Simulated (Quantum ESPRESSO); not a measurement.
**BaO in Quantum ESPRESSO: convergence with k mesh**

The system is BaO.

```
Ba O
1.0
     0.00000    2.75000    2.75000
     2.75000    0.00000    2.75000
     2.75000    2.75000    0.00000
Ba O
1 1
Direct
  0.00000 0.00000 0.00000
  0.50000 0.50000 0.50000
```

| Item | Value |
| --- | --- |
| Program | Quantum ESPRESSO 7.5 |
| Task | single point |
| Functional | PBEsol |
| Potentials or basis | PseudoDojo 0.4.1 SR PBEsol standard |
| Cutoff | 1143 eV |
| Density cutoff | 4572 eV |
| k mesh | 1 × 1 × 1 |
| Occupations | methfessel-paxton, width 0.1 eV |
| Spin | no spin polarisation |

These are the settings of the first run; the series varies k mesh, with any setting tied to it.

Hardware: 1 thread of Intel(R) Xeon(R) Platinum 8488C (Sapphire Rapids) (shared host).

Q: The values tried are 1 × 1 × 1, 2 × 2 × 2, 4 × 4 × 4, 5 × 5 × 5, 6 × 6 × 6, 7 × 7 × 7, 8 × 8 × 8, 10 × 10 × 10, 11 × 11 × 11, loosest first. From which on does the pressure stay within 0.1 GPa of the tightest run that finished?

A: From 2 × 2 × 2 on.

```tsv
k mesh	energy less the tightest run, at zero smearing (meV/atom)	pressure (GPa)	gap on the mesh (eV)	SCF cycles	CPU time (s)	peak memory (GiB)
1 × 1 × 1	3516.13	34.16	2.772	9	1.6	0.06
2 × 2 × 2	47.31	0.26	1.696	12	3.7	0.06
4 × 4 × 4	1.77	0.36	1.825	11	6.8	0.06
5 × 5 × 5	0.27	0.34	2.103	11	9.4	0.07
6 × 6 × 6	0.06	0.34	1.831	11	15	0.07
7 × 7 × 7	0.01	0.34	1.972	11	17	0.07
8 × 8 × 8	0.00	0.34	1.831	11	20	0.08
10 × 10 × 10	0.00	0.34	1.831	11	34	0.1
11 × 11 × 11	0.00	0.34	1.889	11	49	0.1
```

Against the tightest run, the energy stays within 1 meV/atom from 5 × 5 × 5 on. Not settled before the last step: the gap on the mesh (to 0.01 eV). Meshes of other sizes hit other points, so gaps and Fermi surfaces needn't settle smoothly. The tightest run that finished is the yardstick and may itself not be fully converged.

Caveat, for the tightest run too: this release of the barium file is off; this smearing can shift energies of a crystal with a gap; spin-orbit coupling is left out, which moves the levels of the heavy elements; an odd mesh through Γ misses points on the zone boundary, where band edges often lie.
